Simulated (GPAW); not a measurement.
The system is MgS.

```
S Mg
1.0
     0.00000    2.83312    2.83312
     2.83312    0.00000    2.83312
     2.83312    2.83312    0.00000
S Mg
1 1
Direct
  0.25000 0.25000 0.25000
  0.00000 0.00000 0.00000
```

The cell comes from a database or a generator and needn't be the stable form of this composition.

| Quantity | Value |
| --- | --- |
| Program | GPAW 26.7.0 |
| Task | relaxation of cell and atoms |
| Functional | PBEsol |
| Dispersion | D3 |
| Potentials or basis | PAW data sets generated in the run's folder for this functional |
| Cutoff | 800 eV |
| Basis | pw |
| k mesh | 8 × 8 × 8 |
| Occupations | fermi-dirac, width 0.05 eV |
| Spin | no spin polarisation |

At the start: pressure -1.8 GPa; volume 22.74 Å³/atom.

**Question.** How do energy, volume and symmetry change on relaxing?

**Answer.** Over 3 steps the energy falls by 3.6 meV/atom and the volume is 22.06 Å³/atom (-3.0 %); space group F-43m (No. 216, to 0.05 Å).

Step by step:
```csv
step,energy change (eV),largest force (eV/Å),pressure (GPa),volume (Å³)
1,0.0000,0.0000,-1.76,45.48
2,-0.0024,0.0000,-1.46,45.24
3,-0.0073,0.0000,0.05,44.11
```

Final structure:
```xyz
2
Lattice="0.0000 2.8045 2.8045 2.8045 0.0000 2.8045 2.8045 2.8045 0.0000" Properties=species:S:1:pos:R:3 pbc="T T T"
S     1.4022    1.4022    1.4022
Mg    0.0000    0.0000    0.0000
```

Caveat: the real-space grid changes only in steps as the cell moves.

The PBEsol+D3 cell relaxation behind this (2 atoms in its input) took 60 s of wall time on one thread of Arm Neoverse V1. The host was shared, so the time is rough.
